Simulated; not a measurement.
The system is SrMn2As2.

```
CELL_PARAMETERS angstrom
4.07631 0.00000 0.00000
-2.03815 3.53019 0.00000
0.00000 0.00000 7.35147
ATOMIC_POSITIONS crystal
Sr 0.00000 0.00000 0.00000
As 0.33333 0.66667 0.28204
As 0.66667 0.33333 0.71796
Mn 0.33333 0.66667 0.61232
Mn 0.66667 0.33333 0.38768
```

The cell is a database's computed one.

Base run:

* Program: an electronic-structure code
* Functional: PBEsol
* Potentials or basis: built-in PAW
* Cutoff: 420 eV (not typed: the program's choice for these potentials)
* k mesh: 8 × 8 × 4
* Occupations: fermi-dirac, width 0.05 eV
* Spin: no spin polarisation

Its results: band gap on the k mesh none (metal or under the smearing width); pressure -11.4 GPa; largest force 1.437 eV/Å.

**Question.** The run is repeated on the same cell with these changes: k mesh from 8 × 8 × 4 to 6 × 6 × 3; spin from no spin polarisation to non-collinear spin, random start. What comes out?

**Answer.** Band gap on the k mesh none (metal or under the smearing width); pressure -0.5 GPa; net moment 0.00 μB per cell; largest force 0.350 eV/Å.

Several settings changed at once, so the effect can't be laid on one alone.

Caveats: the PAW data sets come from PBE, with cores solved anew for the run's functional, which leaves a small shift of forces and pressure; forces of over 1 eV/Å show positions far from the minimum, so gaps and moduli don't describe the material at rest (some runs); the starting moments weren't kept (some runs).

Cost: of two timed runs behind this (PBEsol single point; inputs of 5 atoms), the shorter took 8.8 s of wall time and the longer 82 s, on one thread of Intel Xeon at 2.3 GHz. Launch command: `dft run input.yaml --threads 1 --pin off --max-ram 3584MiB --backend cpu --events-out ev --progress --plain --runs-dir out`. The hosts were shared, so the times are rough. The program was a development build.
